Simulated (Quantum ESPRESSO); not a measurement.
# TaP (I4_1md) in Quantum ESPRESSO: equation of state

How stiff is TaP in PBEsol, and what volume does it want? The cell is scaled to several volumes.

All numbers are computed with Quantum ESPRESSO 7.5; they aren't measurements. Logs are shortened: lines on timing, memory, paths and dates and some standing lists are left out, and cuts for length are marked.

## Step 1: Starting point

The structure is tetragonal, space group I4_1md (No. 109). Conventional cell: a = 3.325 Å, b = 3.325 Å, c = 11.401 Å, α = 90.00°, β = 90.00°, γ = 90.00°. Ta (site symmetry 2mm) is surrounded by 6 P at 2.53 to 2.54 Å. P (site symmetry 2mm) is surrounded by 6 Ta at 2.53 to 2.54 Å.

The cell is a database's computed one.

## Step 2: Single point, PBEsol, 14.81 Å³/atom

File pw.in:

```
&CONTROL
  calculation = 'scf'
  prefix = 'pwscf'
  outdir = './tmp'
  pseudo_dir = './pseudo'
  tstress = .true.
  disk_io = 'nowf'
/
&SYSTEM
  ibrav = 0
  nat = 4
  ntyp = 2
  ecutwfc = 56
  ecutrho = 448
  nbnd = 26
  occupations = 'smearing'
  smearing = 'fd'
  degauss = 0.00367493
/
&ELECTRONS
  conv_thr = 8d-10
  electron_maxstep = 120
  mixing_beta = 0.5
/
ATOMIC_SPECIES
Ta   180.9479 ta_pbesol_v1.uspp.F.UPF
P     30.9738 p_pbesol_v1.5.uspp.F.UPF
CELL_PARAMETERS angstrom
  -1.6285615139    1.6285615139    5.5843231210
   1.6285615139   -1.6285615139    5.5843231210
   1.6285615139    1.6285615139   -5.5843231210
ATOMIC_POSITIONS crystal
Ta     0.7495844200    0.7495844200    0.0000000000
Ta     0.4995844200    0.9995844200    0.5000000000
P      0.1664175700    0.1664175700    0.0000000000
P      0.9164175700    0.4164175700    0.5000000000
K_POINTS automatic
11 11 11 0 0 0
```

Potentials or basis: GBRV 1.5 PBEsol.

Command:

```sh
> OMP_NUM_THREADS=1 mpirun -n 2 pw.x -nk 2 -in pw.in > pw.out
```

pw.out:

```text
This program is part of the open-source Quantum ESPRESSO suite
     for quantum simulation of materials; please cite
[... 13 lines left out ...]
     --------------------
     sticks:   dense  smooth     PW     G-vecs:    dense   smooth      PW
     Sum        3287    1639    527                64143    22631    4145

     Using Slab Decomposition

     bravais-lattice index     =            0
     lattice parameter (alat)  =      11.4151  a.u.
     unit-cell volume          =     399.7933 (a.u.)^3
     number of atoms/cell      =            4
     number of atomic types    =            2
     number of electrons       =        36.00
     number of Kohn-Sham states=           26
     kinetic-energy cutoff     =      56.0000  Ry
     charge density cutoff     =     448.0000  Ry
     scf convergence threshold =      8.0E-10
     mixing beta               =       0.5000
     number of iterations used =            8  plain     mixing
     Exchange-correlation= SLA  PW   PSX  PSC
                           (   1   4  10   8   0   0   0)

     celldm(1)=  11.415117  celldm(2)=   0.000000  celldm(3)=   0.000000
     celldm(4)=   0.000000  celldm(5)=   0.000000  celldm(6)=   0.000000

     crystal axes: (cart. coord. in units of alat)
               a(1) = (  -0.269602   0.269602   0.924462 )
               a(2) = (   0.269602  -0.269602   0.924462 )
               a(3) = (   0.269602   0.269602  -0.924462 )

     reciprocal axes: (cart. coord. in units 2 pi/alat)
               b(1) = (  0.000000  1.854588  0.540855 )
               b(2) = (  1.854588  0.000000  0.540855 )
               b(3) = (  1.854588  1.854588  0.000000 )

     PseudoPot. # 1 for Ta read from file:
     ta_pbesol_v1.uspp.F.UPF
     Pseudo is Ultrasoft + core correction, Zval = 13.0
     Generated by new atomic code, or converted to UPF format
     Using radial grid of  921 points,  7 beta functions with:
                l(1) =   0
                l(2) =   0
                l(3) =   1
                l(4) =   1
                l(5) =   2
                l(6) =   2
                l(7) =   3
     Q(r) pseudized with  6 coefficients,  rinner =    1.300   1.300   1.300
                                                       1.300   1.300   1.300
                                                       1.300

     PseudoPot. # 2 for P  read from file:
     p_pbesol_v1.5.uspp.F.UPF
     Pseudo is Ultrasoft + core correction, Zval =  5.0
     Generated by new atomic code, or converted to UPF format
     Using radial grid of  903 points,  6 beta functions with:
                l(1) =   0
                l(2) =   0
                l(3) =   1
                l(4) =   1
                l(5) =   2
                l(6) =   2
     Q(r) pseudized with  8 coefficients,  rinner =    1.300   1.300   1.300
                                                       1.300   1.300

     atomic species   valence    mass     pseudopotential
     Ta               13.00   180.94790     Ta( 1.00)
     P                 5.00    30.97380     P ( 1.00)

      8 Sym. Ops. (no inversion) found ( 4 have fractional translation)

   Cartesian axes

     site n.     atom                  positions (alat units)
         1        Ta     tau(   1) = (   0.0000000  -0.0000000   1.3859245  )
         2        Ta     tau(   2) = (   0.2696017  -0.0000000   0.9236935  )
         3        P      tau(   3) = (  -0.0000000   0.0000000   0.3076934  )
         4        P      tau(   4) = (   0.0000000   0.2696017   0.7699244  )

     number of k points=   126  Fermi-Dirac smearing, width (Ry)=  0.0037

     Number of k-points >= 100: set verbosity='high' to print them.

     Dense  grid:    64143 G-vectors     FFT dimensions: (  80,  80,  80)

     Smooth grid:    22631 G-vectors     FFT dimensions: (  60,  60,  60)

     Initial potential from superposition of free atoms

     starting charge      35.9977, renormalised to      36.0000

     negative rho (up, down):  1.861E-01 0.000E+00
     Starting wfcs are   34 randomized atomic wfcs

     Self-consistent Calculation

     iteration #  1     ecut=    56.00 Ry     beta= 0.50
     Davidson diagonalization with overlap
     ethr =  1.00E-02,  avg # of iterations =  3.3

     Threshold (ethr) on eigenvalues was too large:
     Diagonalizing with lowered threshold

     Davidson diagonalization with overlap
     ethr =  2.58E-04,  avg # of iterations =  3.7

     negative rho (up, down):  1.914E-01 0.000E+00

     total energy              =    -314.73974286 Ry
     estimated scf accuracy    <       0.10111643 Ry

     iteration #  2     ecut=    56.00 Ry     beta= 0.50
     Davidson diagonalization with overlap
     ethr =  2.81E-04,  avg # of iterations =  2.0

     negative rho (up, down):  1.941E-01 0.000E+00

     total energy              =    -314.76087738 Ry
     estimated scf accuracy    <       0.01499171 Ry

     iteration #  3     ecut=    56.00 Ry     beta= 0.50
     Davidson diagonalization with overlap
     ethr =  4.16E-05,  avg # of iterations =  2.5

     negative rho (up, down):  1.972E-01 0.000E+00

     total energy              =    -314.76265799 Ry
     estimated scf accuracy    <       0.00183829 Ry

     iteration #  4     ecut=    56.00 Ry     beta= 0.50
     Davidson diagonalization with overlap
     ethr =  5.11E-06,  avg # of iterations =  4.0

     negative rho (up, down):  1.976E-01 0.000E+00

     total energy              =    -314.76272546 Ry
     estimated scf accuracy    <       0.00008621 Ry

     iteration #  5     ecut=    56.00 Ry     beta= 0.50
     Davidson diagonalization with overlap
     ethr =  2.39E-07,  avg # of iterations =  5.7

     negative rho (up, down):  1.977E-01 0.000E+00

     total energy              =    -314.76279468 Ry
     estimated scf accuracy    <       0.00000292 Ry

     iteration #  6     ecut=    56.00 Ry     beta= 0.50
     Davidson diagonalization with overlap
     ethr =  8.10E-09,  avg # of iterations =  4.5

     negative rho (up, down):  1.977E-01 0.000E+00

     total energy              =    -314.76279635 Ry
     estimated scf accuracy    <       0.00000017 Ry

     iteration #  7     ecut=    56.00 Ry     beta= 0.50
     Davidson diagonalization with overlap
     ethr =  4.85E-10,  avg # of iterations =  3.5

     negative rho (up, down):  1.977E-01 0.000E+00

     total energy              =    -314.76279641 Ry
     estimated scf accuracy    <       0.00000006 Ry

     iteration #  8     ecut=    56.00 Ry     beta= 0.50
     Davidson diagonalization with overlap
     ethr =  1.79E-10,  avg # of iterations =  2.2

     negative rho (up, down):  1.977E-01 0.000E+00

     total energy              =    -314.76279643 Ry
     estimated scf accuracy    <       0.00000001 Ry

     iteration #  9     ecut=    56.00 Ry     beta= 0.50
     Davidson diagonalization with overlap
     ethr =  2.94E-11,  avg # of iterations =  2.9

     negative rho (up, down):  1.977E-01 0.000E+00

     End of self-consistent calculation

     Number of k-points >= 100: set verbosity='high' to print the bands.

     the Fermi energy is    16.9823 ev

!    total energy              =    -314.76279644 Ry
     estimated scf accuracy    <          2.7E-11 Ry
     smearing contrib. (-TS)   =      -0.00028467 Ry
     internal energy E=F+TS    =    -314.76251177 Ry

     The total energy is F=E-TS. E is the sum of the following terms:
     one-electron contribution =     -32.54083406 Ry
     hartree contribution      =      35.60830344 Ry
     xc contribution           =     -96.40264976 Ry
     ewald contribution        =    -221.42733140 Ry

     convergence has been achieved in   9 iterations

     Computing stress (Cartesian axis) and pressure

     negative rho (up, down):  1.977E-01 0.000E+00
          total   stress  (Ry/bohr**3)                   (kbar)     P=      102.40
   0.00075945   0.00000000   0.00000000          111.72        0.00        0.00
   0.00000000   0.00075945   0.00000000            0.00      111.72        0.00
   0.00000000   0.00000000   0.00056950            0.00        0.00       83.78

=------------------------------------------------------------------------------=
   JOB DONE.
=------------------------------------------------------------------------------=
```

Run time: 4 min. Hardware: 2 MPI ranks of Arm Neoverse V1, shared host; peak memory 0.7 GiB.

Results:

* Free energy: -4282.5660 eV
* Pressure: 10.2 GPa
* Band gap on the k mesh: none (metal or under the smearing width)

## Step 3: Single point, PBEsol, 15.13 Å³/atom

pw.in, as its differences from that of step 2:

```diff
@@ -28,5 +28,5 @@
 CELL_PARAMETERS angstrom
-  -1.6285615139    1.6285615139    5.5843231210
-   1.6285615139   -1.6285615139    5.5843231210
-   1.6285615139    1.6285615139   -5.5843231210
+  -1.6400306348    1.6400306348    5.6236506359
+   1.6400306348   -1.6400306348    5.6236506359
+   1.6400306348    1.6400306348   -5.6236506359
 ATOMIC_POSITIONS crystal
```

Potentials or basis: GBRV 1.5 PBEsol.

Command:

```sh
> OMP_NUM_THREADS=1 mpirun -n 2 pw.x -nk 2 -in pw.in > pw.out
```

Run time: 4.1 min. Hardware: 2 MPI ranks of Arm Neoverse V1, shared host; peak memory 0.7 GiB.

The run converged. Its results:

```
Free energy            : -4282.6254 eV
Pressure               : 4.9 GPa
Band gap on the k mesh : none (metal or under the smearing width)
```

## Step 4: Single point, PBEsol, 15.44 Å³/atom

pw.in, as its differences from that of step 3:

```diff
@@ -28,5 +28,5 @@
 CELL_PARAMETERS angstrom
-  -1.6400306348    1.6400306348    5.6236506359
-   1.6400306348   -1.6400306348    5.6236506359
-   1.6400306348    1.6400306348   -5.6236506359
+  -1.6513415484    1.6513415484    5.6624356590
+   1.6513415484   -1.6513415484    5.6624356590
+   1.6513415484    1.6513415484   -5.6624356590
 ATOMIC_POSITIONS crystal
```

Command:

```sh
> OMP_NUM_THREADS=1 mpirun -n 2 pw.x -nk 2 -in pw.in > pw.out
```

It took 4.3 min on 2 MPI ranks of Arm Neoverse V1, shared host; peak memory 0.72 GiB.

It converged, with:

| Property | Result |
| --- | --- |
| Free energy | -4282.6451 eV |
| Pressure | 0.1 GPa |
| Band gap on the k mesh | none (metal or under the smearing width) |

## Step 5: Single point, PBEsol, 15.76 Å³/atom

pw.in, as its differences from that of step 4:

```diff
@@ -28,5 +28,5 @@
 CELL_PARAMETERS angstrom
-  -1.6513415484    1.6513415484    5.6624356590
-   1.6513415484   -1.6513415484    5.6624356590
-   1.6513415484    1.6513415484   -5.6624356590
+  -1.6624996000    1.6624996000    5.7006965200
+   1.6624996000   -1.6624996000    5.7006965200
+   1.6624996000    1.6624996000   -5.7006965200
 ATOMIC_POSITIONS crystal
```

Command:

```sh
> OMP_NUM_THREADS=1 mpirun -n 2 pw.x -nk 2 -in pw.in > pw.out
```

Wall time 4.6 min (2 MPI ranks of Arm Neoverse V1, shared host); peak memory 0.72 GiB.

Results (log left out):

* Free energy: -4282.6291 eV
* Pressure: -4.2 GPa
* Band gap on the k mesh: none (metal or under the smearing width)

## Step 6: Single point, PBEsol, 16.07 Å³/atom

pw.in, as its differences from that of step 5:

```diff
@@ -28,5 +28,5 @@
 CELL_PARAMETERS angstrom
-  -1.6624996000    1.6624996000    5.7006965200
-   1.6624996000   -1.6624996000    5.7006965200
-   1.6624996000    1.6624996000   -5.7006965200
+  -1.6735098520    1.6735098520    5.7384505773
+   1.6735098520   -1.6735098520    5.7384505773
+   1.6735098520    1.6735098520   -5.7384505773
 ATOMIC_POSITIONS crystal
```

Potentials or basis: GBRV 1.5 PBEsol.

Command:

```sh
> OMP_NUM_THREADS=1 mpirun -n 2 pw.x -nk 2 -in pw.in > pw.out
```

It took 4.1 min on 2 MPI ranks of Arm Neoverse V1, shared host; peak memory 0.74 GiB.

It converged, with:

```
Free energy            : -4282.5809 eV
Pressure               : -8.0 GPa
Band gap on the k mesh : none (metal or under the smearing width)
```

## Step 7: Single point, PBEsol, 16.39 Å³/atom

pw.in, as its differences from that of step 6:

```diff
@@ -28,5 +28,5 @@
 CELL_PARAMETERS angstrom
-  -1.6735098520    1.6735098520    5.7384505773
-   1.6735098520   -1.6735098520    5.7384505773
-   1.6735098520    1.6735098520   -5.7384505773
+  -1.6843771036    1.6843771036    5.7757142876
+   1.6843771036   -1.6843771036    5.7757142876
+   1.6843771036    1.6843771036   -5.7757142876
 ATOMIC_POSITIONS crystal
```

Command:

```sh
> OMP_NUM_THREADS=1 mpirun -n 2 pw.x -nk 2 -in pw.in > pw.out
```

Run time: 4.1 min. Hardware: 2 MPI ranks of Arm Neoverse V1, shared host; peak memory 0.76 GiB.

It converged, with:

| Property | Result |
| --- | --- |
| Free energy | -4282.5040 eV |
| Pressure | -11.5 GPa |
| Band gap on the k mesh | none (metal or under the smearing width) |

## Step 8: Single point, PBEsol, 16.70 Å³/atom

pw.in, as its differences from that of step 7:

```diff
@@ -28,5 +28,5 @@
 CELL_PARAMETERS angstrom
-  -1.6843771036    1.6843771036    5.7757142876
-   1.6843771036   -1.6843771036    5.7757142876
-   1.6843771036    1.6843771036   -5.7757142876
+  -1.6951059094    1.6951059094    5.8125032685
+   1.6951059094   -1.6951059094    5.8125032685
+   1.6951059094    1.6951059094   -5.8125032685
 ATOMIC_POSITIONS crystal
```

Command:

```sh
> OMP_NUM_THREADS=1 mpirun -n 2 pw.x -nk 2 -in pw.in > pw.out
```

It took 4.1 min on 2 MPI ranks of Arm Neoverse V1, shared host; peak memory 0.8 GiB.

The run converged. Its results:

| Quantity | Value |
| --- | --- |
| Free energy | -4282.4012 eV |
| Pressure | -14.6 GPa |
| Band gap on the k mesh | none (metal or under the smearing width) |

## Step 9: Equation of state, PBEsol

Potentials or basis: GBRV 1.5 PBEsol.

No new run: the results of the series are fitted here.

Results:

| Item | Value |
| --- | --- |
| Equilibrium volume | 15.45 Å³/atom |
| Bulk modulus at fixed shape and positions | 222 GPa |
| Pressure derivative of the bulk modulus | 4.3 |

Energy against volume, from the lowest point:
| volume (Å³/atom) | energy (meV/atom) |
| --- | --- |
| 14.811 | 19.77 |
| 15.126 | 4.92 |
| 15.441 | 0.00 |
| 15.756 | 4.01 |
| 16.071 | 16.04 |
| 16.386 | 35.28 |
| 16.702 | 60.99 |

Caveat: the cell was scaled at fixed shape and fractional positions, which overstates the stiffness of a crystal with free parameters, most of all of layers and chains. The run has no spin-orbit coupling, so splittings on Ta are missing.
